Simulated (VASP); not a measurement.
Write the native input for VASP 6.6.1 that does the following.

```yaml
Task: band structure
Functional: PBE
Potentials_or_basis: VASP PAW PBE potentials, release 64 (Hf_pv, S)
Cutoff: 520 eV
k_mesh: 8 × 8 × 5
Occupations: fermi-dirac, width 0.05 eV
Spin: no spin polarisation
Further_INCAR_settings: ALGO = Normal; EDIFF = 1e-06
```

HfS2:

```xyz
3
Lattice="3.6397 0.0000 0.0000 -1.8198 3.1520 0.0000 0.0000 0.0000 6.0556" Properties=species:S:1:pos:R:3 pbc="T T T"
Hf    0.0000    0.0000    0.0000
S     0.0000    2.1014    1.4294
S     1.8198    1.0507    4.6262
```

The cell is a database's computed one.

These files were run (other wordings do the same):

POSCAR

```
HfS2
1.0
    3.6396641800      0.0000000000      0.0000000000
   -1.8198320900      3.1520416411      0.0000000000
    0.0000000000      0.0000000000      6.0555624700
Hf S
1 2
Direct
    0.0000000000      0.0000000000      0.0000000000
    0.3333333333      0.6666666667      0.2360479500
    0.6666666667      0.3333333333      0.7639520500
```

INCAR.step1

```
ALGO     = Normal         # electronic algorithm
EDIFF    = 1E-6           # SCF threshold, eV
ENCUT    = 520            # plane-wave cutoff, eV
GGA      = PE             # functional
ISIF     = 2              # what is computed and relaxed
ISMEAR   = -1             # smearing method
LASPH    = True           # aspherical terms in the spheres
LCHARG   = True           # write CHGCAR
LMAXMIX  = 4              # l up to which the mixer works
LREAL    = False          # projectors in reciprocal space
LWAVE    = False          # write WAVECAR
NELM     = 60             # most SCF steps
PREC     = Accurate       # precision mode
SIGMA    = 0.05           # smearing width, eV
```

KPOINTS.step1

```
k-points
0
Gamma
  8 8 5
```

INCAR.step2

```
ALGO     = Normal         # electronic algorithm
EDIFF    = 1E-6           # SCF threshold, eV
ENCUT    = 520            # plane-wave cutoff, eV
GGA      = PE             # functional
ICHARG   = 11             # starting density
ISIF     = 2              # what is computed and relaxed
ISMEAR   = 0              # smearing method
LASPH    = True           # aspherical terms in the spheres
LCHARG   = False          # write CHGCAR
LMAXMIX  = 4              # l up to which the mixer works
LREAL    = False          # projectors in reciprocal space
LWAVE    = False          # write WAVECAR
NELM     = 60             # most SCF steps
PREC     = Accurate       # precision mode
SIGMA    = 0.05           # smearing width, eV
```

KPOINTS.step2

```
path GMKGALHA,LM,KH
20
line-mode
reciprocal
 0.0000000000  0.0000000000  0.0000000000  G
 0.5000000000  0.0000000000  0.0000000000  M

 0.5000000000  0.0000000000  0.0000000000  M
 0.3333333333  0.3333333333  0.0000000000  K

 0.3333333333  0.3333333333  0.0000000000  K
 0.0000000000  0.0000000000  0.0000000000  G

 0.0000000000  0.0000000000  0.0000000000  G
 0.0000000000  0.0000000000  0.5000000000  A

 0.0000000000  0.0000000000  0.5000000000  A
 0.5000000000  0.0000000000  0.5000000000  L

 0.5000000000  0.0000000000  0.5000000000  L
 0.3333333333  0.3333333333  0.5000000000  H

 0.3333333333  0.3333333333  0.5000000000  H
 0.0000000000  0.0000000000  0.5000000000  A

 0.5000000000  0.0000000000  0.5000000000  L
 0.5000000000  0.0000000000  0.0000000000  M

 0.3333333333  0.3333333333  0.0000000000  K
 0.3333333333  0.3333333333  0.5000000000  H
```

Potentials or basis: VASP PAW PBE potentials, release 64 (Hf_pv, S).

The run is started by

```console
$ cat potpaw_PBE.64/Hf_pv/POTCAR potpaw_PBE.64/S/POTCAR > POTCAR
$ cp INCAR.step1 INCAR
$ cp KPOINTS.step1 KPOINTS
$ mpirun -np 1 vasp_std > vasp.out
$ cp INCAR.step2 INCAR
$ cp KPOINTS.step2 KPOINTS
$ mpirun -np 1 vasp_std > vasp.out
```

It gave:

```json
{"Band gap on the k mesh": "1.22 eV, indirect (least direct gap 1.93 eV)", "Band gap along the path": "1.20 eV, indirect (least direct gap 1.99 eV)"}
```

Caveat: the log is that of the step along the path at fixed density, whose energy, stress, charges and moments have no meaning; spin-orbit coupling is left out, which moves the levels of the heavy elements.

It took 2.2 min on 1 thread of Intel(R) Xeon(R) Platinum 8488C (Sapphire Rapids), with other jobs on the host, peak memory 0.32 GiB.
